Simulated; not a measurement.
SiO2 under changes of volume

One of the cells (15.074 Å³/atom); the others are scaled copies at fixed shape and fractional positions:

```xyz
12
Lattice="8.2771 0.0000 0.0000 0.0000 4.4043 2.4810 0.0000 -4.4043 2.4810" Properties=species:S:1:pos:R:3 pbc="T T T"
Si    0.5187    1.4465    2.4589
Si    4.6573   -1.4465    2.4589
Si    3.6198    1.4465    2.4589
Si    7.7583   -1.4465    2.4589
O     7.9185    1.9088    3.7283
O     4.1385    0.0000    1.9679
O     0.3586   -1.9088    3.7283
O     6.2078   -1.3758    2.8908
O     3.7800   -1.9088    3.7283
O     2.0693    1.3758    2.8908
O     4.4971    1.9088    3.7283
O     0.0000    0.0000    1.9679
```

The cell comes from a database or a generator and needn't be the stable form of this composition.

| Quantity | Value |
| --- | --- |
| Program | unnamed code |
| Functional | PBE |
| Potentials or basis | built-in PAW |
| Cutoff | 420 eV (not typed: the program's choice for these potentials) |
| k mesh | 4 × 6 × 6 |
| Occupations | fermi-dirac, width 0.05 eV |
| Spin | no spin polarisation |

```csv
volume (Å³/atom),energy over the lowest point (meV/atom),pressure (GPa),gap on the mesh (eV),largest force (eV/Å)
14.170,62.46,16.4,6.10,1.049
14.471,35.83,12.0,6.00,0.769
14.773,16.99,8.0,5.91,0.511
15.074,?,?,?,?
15.376,0.00,1.2,5.69,0.058
15.677,0.53,-1.7,5.58,0.150
15.979,6.31,-4.4,5.45,0.336
```

What does the run at 15.074 Å³/atom give?

Energy over the lowest point 5.29 meV/atom; pressure 4.5 GPa; gap on the mesh 5.80 eV; largest force 0.273 eV/Å.

Worked out: A Birch-Murnaghan fit of order 3 (a polynomial in V^(-2/3)) to the other rows has its minimum at 15.50 Å³/atom with B0 = V·E''(V) = 152 GPa and B' = 4.1 at fixed shape and positions, which overstates the stiffness. It gives 5.30 meV/atom at 15.074 Å³/atom, against the run's 5.29, and -dE/dV = 4.5 GPa, against 4.5. A parabola through the other rows of the gap, of slope -5.4 eV per unit of ln V (its deformation potential) there, gives 5.80 eV, against the run's 5.80.

Energies are extrapolated to zero smearing.

Caveats: forces of over 1 eV/Å show positions far from the minimum, so gaps and moduli don't describe the material at rest (some runs).

A mesh can miss the band edges.

Time and hardware: 7 timed runs behind this (PBE single point; inputs of 12 atoms) took 5.1 to 9.5 s of wall time each (median 5.5 s), on 4 threads of Arm Neoverse V2. Launch command: `dft run input.yaml --threads 4 --pin off --max-ram 11264MiB --backend cpu --events-out ev --progress --plain --runs-dir out`. The hosts were shared, and the program was a development build.
